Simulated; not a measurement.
Relaxation of CdBr2

The calculation used DFT PBE+D3(BJ), scalar-relativistic, plane waves, PAW. Settings: 420 eV cutoff, 9×9×2 k-mesh, Gaussian smearing of 0.02 eV, no spin polarisation.

What was changed: strain along c alone, the other axes held, atoms relaxed: -1.5 %.

Input:

```yaml
crystal:
  lattice:
    - [4.0007326438, 0.0, 0.0]
    - [-2.0003663219, 3.4647361033, 0.0]
    - [0.0, 0.0, 18.6146768713]
  atoms:
    - { symbol: Cd, position: [0.0, 0.0, 0.0] }
    - { symbol: Cd, position: [0.6666666667, 0.3333333333, 0.3333333333] }
    - { symbol: Cd, position: [0.3333333333, 0.6666666667, 0.6666666667] }
    - { symbol: Br, position: [0.3333333333, 0.6666666667, 0.9166847477] }
    - { symbol: Br, position: [0.0, 0.0, 0.7499819189] }
    - { symbol: Br, position: [0.0, 0.0, 0.2500180811] }
    - { symbol: Br, position: [0.6666666667, 0.3333333333, 0.0833152523] }
    - { symbol: Br, position: [0.6666666667, 0.3333333333, 0.5833514144] }
    - { symbol: Br, position: [0.3333333333, 0.6666666667, 0.4166485856] }
basis:
  ecutwfc: 420
kpoints:
  mp_grid: { grid: [9, 9, 2] }
hamiltonian:
  xc: pbe
  dispersion: d3bj
scf:
  occupations: { method: gaussian, width: 0.02 }
output:
  forces: true
  stress: true
  eigenvalues: true
relax:
  adjacent_minimum: "off"
  f_tol: 0.008
  max_steps: 40
```

F is the free energy.

Steps:

| step | F − F(1) (eV) | largest force component (eV/Å) |
| --- | --- | --- |
| 1 | 0.0000 | 0.113 |
| 2 | 0.0027 | 0.134 |
| 3 | -0.0061 | 0.010 |
| 4 | -0.0061 | 0.000 |

Relaxed structure:

```yaml
crystal:
  lattice:
    - [4.00073, 0.00000, 0.00000]
    - [-2.00037, 3.46474, 0.00000]
    - [0.00000, 0.00000, 18.61468]
  atoms:
    - { symbol: Cd, position: [0.00000, 0.00000, 0.00000] }
    - { symbol: Cd, position: [0.66667, 0.33333, 0.33333] }
    - { symbol: Cd, position: [0.33333, 0.66667, 0.66667] }
    - { symbol: Br, position: [0.33333, 0.66667, 0.91571] }
    - { symbol: Br, position: [0.00000, 0.00000, 0.75095] }
    - { symbol: Br, position: [0.00000, 0.00000, 0.24905] }
    - { symbol: Br, position: [0.66667, 0.33333, 0.08429] }
    - { symbol: Br, position: [0.66667, 0.33333, 0.58238] }
    - { symbol: Br, position: [0.33333, 0.66667, 0.41762] }
```

Symmetry: R-3m, No. 166, trigonal system. Conventional cell: a = 4.001 Å, b = 4.001 Å, c = 18.615 Å, α = 90.00°, β = 90.00°, γ = 120.00°. Cd (site symmetry -3m) is surrounded by 6 Br at 2.79 Å. Around Br (site symmetry 3m) lie 3 Cd at 2.79 Å.

The run converged. The run took roughly 80 core-seconds.